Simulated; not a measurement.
## Compressing RbBH4: a fit and a missing row

RbBH4, C222, a = 6.226 Å, b = 6.256 Å, c = 4.287 Å. The structure is a COD entry; whether it is the stable form wasn't checked. The program: PBE, PAW, 420 eV, Γ-centred 6×6×6 mesh on 6 atoms, Gaussian smearing 0.02 eV; no spin polarisation. Shape and atoms are relaxed at each volume; pressure is positive in compression.

| V (Å³/atom) | P (GPa) |
| --- | --- |
| 12.246 | 2.15 |
| 12.664 | 1.47 |
| 13.081 | ? |
| 13.499 | 0.41 |
| 13.916 | -0.01 |
| 14.334 | -0.34 |
| 14.751 | -0.63 |
| 15.308 | -0.94 |

Question: Take V0 = 13.916 Å³/atom, count pressures from its P0 = -0.01 GPa, fit the third-order Birch–Murnaghan form to the other rows, and predict the missing pressure.

Answer: With the Eulerian strain f = ½[(V0/V)^(2/3) − 1] and y = (P − P0)/[3f(1 + 2f)^(5/2)], the form is the line y = B0 + 1.5 B0 (B0′ − 4) f. Rows (f, y): 0.04448, 13.08; 0.03243, 13.00; 0.01024, 13.00; -0.00977, 11.83; -0.01905, 11.96; -0.03079, 11.80. Means f = 0.004590, y = 12.445; Σ(Δf)² = 0.004415, ΣΔfΔy = 0.08703; the slope is their ratio. y = 12.35 + 19.71 f GPa, so B0 = 12.3 GPa and B0′ = 4 + 2 × (19.71)/(3 × 12.35) = 5.06. At V = 13.081, f = 0.02106, y = 12.765 and P = 0.88 GPa. The run gave 0.89 GPa, so the fit is 0.01 GPa too low, within the rms miss on the fitted rows (0.01 GPa).

Cost: 8 runs of about 3 core-minutes in all, on Arm Neoverse V2 (shared hosts).